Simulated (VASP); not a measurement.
# NiO2 (C2/m) in VASP: notebook, part 2 of 2

VASP 6.6.1.

## (3) Single point, PBE+U, collinear spin, ferrimagnetic start

Contents of INCAR:

```
SYSTEM = NiO2
PREC = Accurate
ENCUT = 520
EDIFF = 1E-7
ISMEAR = 0
SIGMA = 0.05
LREAL = .False.
LASPH = .True.
NELM = 100
ALGO = Normal
ISIF = 2
LWAVE = .False.
LCHARG = .True.
ISPIN = 2
MAGMOM = 1 -0.5 0 0 0 0
LORBIT = 11
LMAXMIX = 4
LDAU = .True.
LDAUTYPE = 2
LDAUL = 2 -1
LDAUU = 6 0
LDAUJ = 0 0
LDAUPRINT = 1
GGA = PE
LELF = .True.
LVHAR = .True.
NBANDS = 35
```

Contents of KPOINTS:

```
Automatic mesh
0
Gamma
  8 8 2
  0 0 0
```

Contents of POSCAR:

```
NiO2
1.0
    2.4376995600     -1.4070497400      0.0000000000
    2.4376995600      1.4070497400      0.0000000000
   -3.2146394200      0.0000000000      9.0506183600
Ni O
2 4
Direct
    0.0000000000      0.0000000000      0.0000000000
    0.0000000000      0.0000000000      0.5000000000
    0.7380000000      0.7380000000      0.1155000000
    0.7380000000      0.7380000000      0.6155000000
    0.2620000000      0.2620000000      0.3845000000
    0.2620000000      0.2620000000      0.8845000000
```

Potentials or basis: VASP PAW PBE potentials, release 64 (Ni, O).

Command:

```bash
$ cat potpaw_PBE.64/Ni/POTCAR potpaw_PBE.64/O/POTCAR > POTCAR
$ mpirun -np 1 vasp_std > vasp.out
```

OUTCAR:

```text
SYSTEM = NiO2
   PREC = Accurate
   ENCUT = 520
   EDIFF = 1E-7
   ISMEAR = 0
   LREAL = .False.
   LASPH = .True.
   NELM = 100
   ISIF = 2
   ISPIN = 2
   LORBIT = 11
   GGA = PE

 ion  position               nearest neighbor table
   1  0.000  0.000  0.000-   3 1.92   3 1.92   6 1.92   6 1.92   3 1.95   6 1.95
   2  0.000  0.000  0.500-   4 1.92   4 1.92   5 1.92   5 1.92   4 1.95   5 1.95
   3  0.738  0.738  0.115-   1 1.92   1 1.92   1 1.95
   4  0.738  0.738  0.615-   2 1.92   2 1.92   2 1.95
   5  0.262  0.262  0.385-   2 1.92   2 1.92   2 1.95
   6  0.262  0.262  0.885-   1 1.92   1 1.92   1 1.95

  Warning from LATTYP: Got some problem with cell dimensions!
  Tried to take original basis but could not verify dimensions!
  LATTYP: Found a base centered monoclinic cell.
 ALAT       =     4.8753991200
 B/A-ratio  =     0.5772039193
 C/A-ratio  =     1.8873796203
 COS(beta)  =    -0.1804834408

  Lattice vectors:

 A1 = (  -2.4376995600,   1.4070497400,   0.0000000000)
 A2 = (  -2.4376995600,  -1.4070497400,   0.0000000000)
 A3 = (   1.6607597000,  -0.0000000000,   9.0506183600)

Analysis of symmetry for initial positions (statically):
=====================================================================
 Subroutine PRICEL returns following result:

  LATTYP: Found a base centered monoclinic cell.
 ALAT       =     4.8753991200
 B/A-ratio  =     0.5772039193
 C/A-ratio  =     0.9850025755
 COS(beta)  =    -0.3346992427

  Lattice vectors:

 A1 = (   2.4376995600,  -1.4070497400,   0.0000000000)
 A2 = (   2.4376995600,   1.4070497400,   0.0000000000)
 A3 = (  -1.6073197100,   0.0000000000,   4.5253091800)

   2 primitive cells build up your supercell.

 Routine SETGRP: Setting up the symmetry group for a
 base centered monoclinic supercell.

 Subroutine GETGRP returns: Found  4 space group operations
 (whereof  4 operations were pure point group operations)
 out of a pool of  4 trial point group operations.

The static configuration has the point symmetry C_2h.

Analysis of symmetry for dynamics (positions and initial velocities):
=====================================================================
 Subroutine PRICEL returns following result:

  LATTYP: Found a base centered monoclinic cell.
 ALAT       =     4.8753991200
 B/A-ratio  =     0.5772039193
 C/A-ratio  =     0.9850025755
 COS(beta)  =    -0.3346992427

  Lattice vectors:

 A1 = (   2.4376995600,  -1.4070497400,   0.0000000000)
 A2 = (   2.4376995600,   1.4070497400,   0.0000000000)
 A3 = (  -1.6073197100,   0.0000000000,   4.5253091800)

   2 primitive cells build up your supercell.
[... 215 lines left out ...]
  o =  0.9920  v =  0.0000  0.0000  0.0000  0.0000  0.0000  0.0000  0.0000  0.3388  0.5518  0.7621      0.0000  0.0000  0.0000  0.0000  0.0000  0.0000  0.0000  0.0000  0.0000  0.0000

atom =   2  type =  1  l = 2

 onsite density matrix

spin component  1

  0.8559 -0.1877  0.0000  0.0000  0.0000
 -0.1877  0.7275  0.0000  0.0000  0.0000
  0.0000  0.0000  0.9878 -0.0014  0.0017
  0.0000  0.0000 -0.0014  0.7324  0.1920
  0.0000  0.0000  0.0017  0.1920  0.8474

spin component  2

  0.8566 -0.1862  0.0000  0.0000  0.0000
 -0.1862  0.7306  0.0000  0.0000  0.0000
  0.0000  0.0000  0.9880 -0.0014  0.0016
  0.0000  0.0000 -0.0014  0.7365  0.1898
  0.0000  0.0000  0.0016  0.1898  0.8487

 occupancies and eigenvectors

  o =  0.5895  v =  0.0000  0.0000  0.0054  0.8021 -0.5971  0.0000  0.0000  0.0000  0.0000  0.0000      0.0000  0.0000  0.0000  0.0000  0.0000  0.0000  0.0000  0.0000  0.0000  0.0000
  o =  0.5933  v = -0.5815 -0.8135  0.0000  0.0000  0.0000  0.0000  0.0000  0.0000  0.0000  0.0000      0.0000  0.0000  0.0000  0.0000  0.0000  0.0000  0.0000  0.0000  0.0000  0.0000
  o =  0.5947  v =  0.0000  0.0000  0.0000  0.0000  0.0000  0.0000  0.0000  0.0052  0.8011 -0.5985      0.0000  0.0000  0.0000  0.0000  0.0000  0.0000  0.0000  0.0000  0.0000  0.0000
  o =  0.5971  v =  0.0000  0.0000  0.0000  0.0000  0.0000 -0.5829 -0.8125  0.0000  0.0000  0.0000      0.0000  0.0000  0.0000  0.0000  0.0000  0.0000  0.0000  0.0000  0.0000  0.0000
  o =  0.9877  v =  0.0000  0.0000 -0.9838  0.1112  0.1404  0.0000  0.0000  0.0000  0.0000  0.0000      0.0000  0.0000  0.0000  0.0000  0.0000  0.0000  0.0000  0.0000  0.0000  0.0000
  o =  0.9880  v =  0.0000  0.0000  0.0000  0.0000  0.0000  0.0000  0.0000 -0.9839  0.1109  0.1399      0.0000  0.0000  0.0000  0.0000  0.0000  0.0000  0.0000  0.0000  0.0000  0.0000
  o =  0.9901  v = -0.8135  0.5815  0.0000  0.0000  0.0000  0.0000  0.0000  0.0000  0.0000  0.0000      0.0000  0.0000  0.0000  0.0000  0.0000  0.0000  0.0000  0.0000  0.0000  0.0000
  o =  0.9902  v =  0.0000  0.0000  0.0000  0.0000  0.0000 -0.8125  0.5829  0.0000  0.0000  0.0000      0.0000  0.0000  0.0000  0.0000  0.0000  0.0000  0.0000  0.0000  0.0000  0.0000
  o =  0.9905  v =  0.0000  0.0000  0.1790  0.5867  0.7898  0.0000  0.0000  0.0000  0.0000  0.0000      0.0000  0.0000  0.0000  0.0000  0.0000  0.0000  0.0000  0.0000  0.0000  0.0000
  o =  0.9906  v =  0.0000  0.0000  0.0000  0.0000  0.0000  0.0000  0.0000  0.1785  0.5882  0.7888      0.0000  0.0000  0.0000  0.0000  0.0000  0.0000  0.0000  0.0000  0.0000  0.0000

 number of electron      43.9999985 magnetization       0.0000072

 Free energy of the ion-electron system (eV)
  ---------------------------------------------------
  ext. energy  EPLUGINS =         0.00000000
  ---------------------------------------------------
  free energy    TOTEN  =       -27.96762532 eV

  energy without entropy =      -27.96762532  energy(sigma->0) =      -27.96762532

 E-fermi :   2.6626     XC(G=0): -11.0054

 val. band max:        2.3963910659   @ k =   0.1250  -0.0000   0.0000
 cond. band min:       2.9518998576   @ k =   0.2500   0.2500   0.0000
 fundamental gap:      0.5555087917
 Fermi energy:         2.6626475929

 spin component 1

 k-point     1 :       0.0000    0.0000    0.0000
  band No.  band energies     occupation
      1     -16.2130      1.00000
      2     -15.9174      1.00000
      3     -14.6098      1.00000
      4     -14.2012      1.00000
      5      -3.9069      1.00000
      6      -3.2854      1.00000
[... 1769 lines left out ...]
     33      18.9471      0.00000
     34      18.9700      0.00000

 [... further k-points ...]

 [bands above 34 left out]

------------------------ aborting loop because EDIFF is reached ----------------------------------------

  FORCE on cell =-STRESS in cart. coord.  units (eV):
  Direction    XX          YY          ZZ          XY          YZ          ZX
  --------------------------------------------------------------------------------------
  -------------------------------------------------------------------------------------
  Total       -5.4733563     -4.9800023     -6.5788677      0.0000000      0.0000000      0.8956951
  in kB     -141.2428350   -128.5115757   -169.7711361      0.0000000      0.0000000     23.1138816
  external PRESSURE =    -146.5085156 kB  Pullay stress =       0.0000000 kB

 VOLUME and BASIS-vectors are now :
 -----------------------------------------------------------------------------
  energy-cutoff  :      520.00
  volume of cell :       62.09
      direct lattice vectors                 reciprocal lattice vectors
     2.437699560 -1.407049740  0.000000000     0.205111412 -0.355353465  0.072852396
     2.437699560  1.407049740  0.000000000     0.205111412  0.355353465  0.072852396
    -3.214639420  0.000000000  9.050618360     0.000000000  0.000000000  0.110489688

 POSITION                                       TOTAL-FORCE (eV/Angst)
 -----------------------------------------------------------------------------------
      0.00000      0.00000      0.00000         0.000000      0.000000      0.000000
     -1.60732      0.00000      4.52531         0.000000      0.000000      0.000000
      3.22675      0.00000      1.04535         0.212095      0.000000     -1.863528
      1.61943      0.00000      5.57066         0.227715      0.000000     -1.987294
      0.04133      0.00000      3.47996        -0.227715      0.000000      1.987294
     -1.56599      0.00000      8.00527        -0.212095      0.000000      1.863528
 -----------------------------------------------------------------------------------
    total drift:                                0.000000      0.000000     -0.000000

  FREE ENERGIE OF THE ION-ELECTRON SYSTEM (eV)
  ---------------------------------------------------
  free  energy   TOTEN  =       -27.9676253176 eV

  energy  without entropy=      -27.9676253176  energy(sigma->0) =      -27.96762532

 total charge

# of ion       s       p       d       tot
------------------------------------------
    1        0.450   0.675   8.271   9.396
    2        0.449   0.674   8.279   9.402
    3        1.597   3.262   0.000   4.859
    4        1.597   3.260   0.000   4.857
    5        1.597   3.260   0.000   4.857
    6        1.597   3.262   0.000   4.859
--------------------------------------------------
tot          7.286  14.393  16.550  38.229

 magnetization (x)

# of ion       s       p       d       tot
------------------------------------------
    1        0.008   0.011   0.449   0.468
    2       -0.000  -0.001  -0.009  -0.010
    3        0.001  -0.195   0.000  -0.194
    4       -0.000  -0.001   0.000  -0.001
    5       -0.000  -0.001   0.000  -0.001
    6        0.001  -0.195   0.000  -0.194
--------------------------------------------------
tot          0.009  -0.381   0.439   0.068
```

Wall time 7.3 min (1 thread of Intel Xeon Platinum 8488C (Sapphire Rapids), shared host); peak memory 0.31 GiB.

Results:

* Free energy: -27.9676 eV
* Pressure: -14.7 GPa
* Largest force: 2.000 eV/Å
* Band gap on the k mesh: 0.56 eV
* Net moment: 0.00 μB per cell
* Site moments: Ni +0.47, -0.01; O -0.19, -0.00 μB
* Valence electrons inside the program's atomic spheres: Ni 9.40; O 4.86

Forces in eV/Å, atoms in the order of the input:
```
Ni   0.000  0.000  0.000
Ni   0.000  0.000  0.000
O    0.212  0.000 -1.864
O    0.228  0.000 -1.987
O   -0.228  0.000  1.987
O   -0.212  0.000  1.864
```

Eigenvalues of the final occupation matrices:
```csv
site,spin,trace,eigenvalues
site 1 d,1,4.38,0.70 0.71 0.99 0.99 0.99
site 1 d,2,3.93,0.47 0.49 0.99 0.99 0.99
site 2 d,1,4.15,0.59 0.59 0.99 0.99 0.99
site 2 d,2,4.16,0.59 0.60 0.99 0.99 0.99
```

Caveat: forces of over 1 eV/Å show positions far from the minimum, so gaps and moduli don't describe the material at rest.

## (4) Single point, PBE+U, collinear spin, random start

Contents of INCAR:

```
SYSTEM = NiO2
PREC = Accurate
ENCUT = 520
EDIFF = 1E-6
ISMEAR = 0
SIGMA = 0.05
LREAL = .False.
LASPH = .True.
NELM = 100
ALGO = Fast
ISIF = 2
LWAVE = .False.
LCHARG = .False.
ISPIN = 2
MAGMOM = 1.06 0 0
LORBIT = 11
LMAXMIX = 4
LDAU = .True.
LDAUTYPE = 2
LDAUL = 2 -1
LDAUU = 6 0
LDAUJ = 0 0
LDAUPRINT = 1
GGA = PE
NBANDS = 22
```

Contents of KPOINTS:

```
regular mesh
0
Gamma
  8 8 4
  0 0 0
```

Contents of POSCAR:

```
NiO2
1.0
    2.4376995600     -1.4070497400      0.0000000000
    2.4376995600      1.4070497400      0.0000000000
   -1.6073197100      0.0000000000      4.5253091800
Ni O
1 2
Direct
    0.0000000000      0.0000000000      0.0000000000
    0.7380000000      0.7380000000      0.2310000000
    0.2620000000      0.2620000000      0.7690000000
```

Command:

```bash
$ cat potpaw_PBE.64/Ni/POTCAR potpaw_PBE.64/O/POTCAR > POTCAR
$ mpirun -np 1 vasp_std > vasp.out
```

Run time: 94 s. Hardware: 1 thread of Intel Xeon Platinum 8488C (Sapphire Rapids), shared host; peak memory 0.21 GiB.

It converged, with:

```yaml
Free_energy: -13.9864 eV
Pressure: -13.5 GPa
Largest_force: 1.869 eV/Å
Band_gap_on_the_k_mesh: 0.21 eV, indirect (least direct gap 0.65 eV)
Net_moment: 0.00 μB per cell
Site_moments: Ni +0.47; O -0.20 μB
Valence_electrons_inside_the_program's_atomic_spheres: Ni 9.40; O 4.86
```

Forces in eV/Å, atoms in the order of the input:
```
Ni   0.000  0.000  0.000
O    0.211  0.000 -1.857
O   -0.211  0.000  1.857
```

Stress tensor (GPa, compression positive):
```
-12.68   0.00   2.22
  0.00 -11.54   0.00
  2.22   0.00 -16.29
```

Levels at points of the mesh, in eV from the valence-band top:
Spin up:
| k point | band 7 | band 8 | band 9 | band 10 | band 11 | band 12 | band 13 | band 14 | band 15 | band 16 |
| --- | --- | --- | --- | --- | --- | --- | --- | --- | --- | --- |
| (0.00, 0.00, 0.00) | -4.03 | -2.02 | -0.46 | -0.38 | 0.00 | 1.51 | 1.66 | 7.68 | 11.31 | 15.79 |
| (0.50, 0.00, 0.00) | -3.77 | -3.38 | -2.29 | -1.74 | -1.64 | 0.93 | 1.38 | 12.64 | 13.10 | 15.41 |
| (0.50, 0.50, 0.00) | -3.81 | -3.23 | -2.57 | -1.90 | -1.24 | 1.41 | 1.67 | 11.64 | 12.24 | 15.26 |
| (0.00, 0.00, 0.50) | -4.02 | -1.75 | -1.27 | -0.57 | -0.47 | 1.57 | 1.74 | 9.42 | 10.55 | 16.02 |
| (0.50, 0.00, 0.50) | -3.79 | -3.26 | -2.61 | -1.88 | -1.28 | 1.45 | 1.56 | 11.70 | 12.23 | 15.08 |
| (0.50, 0.50, 0.50) | -3.81 | -3.36 | -2.27 | -1.71 | -1.52 | 0.82 | 1.49 | 12.67 | 13.03 | 15.12 |
Spin down:
```tsv
k point	band 9	band 10	band 11	band 12	band 13	band 14
(0.00, 0.00, 0.00)	-0.79	-0.73	-0.49	2.32	2.40	7.58
(0.50, 0.00, 0.00)	-2.11	-2.01	-1.98	1.86	2.26	12.54
(0.50, 0.50, 0.00)	-2.19	-2.00	-1.63	2.19	2.45	11.57
(0.00, 0.00, 0.50)	-1.43	-0.90	-0.82	2.36	2.46	9.28
(0.50, 0.00, 0.50)	-2.18	-2.09	-1.68	2.19	2.39	11.64
(0.50, 0.50, 0.50)	-2.02	-2.00	-1.92	1.85	2.31	12.56
```

Eigenvalues of the final occupation matrices:
```
    site  spin  trace               eigenvalues
site 1 d     1   4.38  0.70 0.71 0.99 0.99 0.99
site 1 d     2   3.92  0.47 0.48 0.99 0.99 0.99
```

Caveat: forces of over 1 eV/Å show positions far from the minimum, so gaps and moduli don't describe the material at rest.

## (5) Summary

```tsv
spin	k mesh	supercell matrix	gap on the mesh (eV)	pressure (GPa)	moment (μB)	largest force (eV/Å)
collinear, antiferromagnetic start	4 × 7 × 4	[1, 1, 0, -1, 1, 0, 0, 0, 1]	0.97	-15.7	0.00	2.00
collinear, ferrimagnetic start	8 × 8 × 2	[1, 0, 0, 0, 1, 0, 0, 0, 2]	0.56	-14.7	0.00	2.00
collinear, random start	8 × 8 × 4	-	0.21	-13.5	0.00	1.87
```

Alike in all rows: task single point; level PBE+U; potentials or basis VASP PAW PBE potentials, release 64 (Ni, O); Ni d U = 6 eV; cell as given; cutoff (eV) 520; smearing gaussian 0.05 eV.

On the cell as given the gap runs from 0.21 eV (PBE+U) to 0.97 eV (PBE+U); the meshes differ, which moves gaps too.

Caveats: forces of over 1 eV/Å show positions far from the minimum, so gaps and moduli don't describe the material at rest; an odd mesh through Γ misses points on the zone boundary, where band edges often lie (some runs).

Total energies depend on the potentials used, so only differences within one code and one set of settings carry meaning.
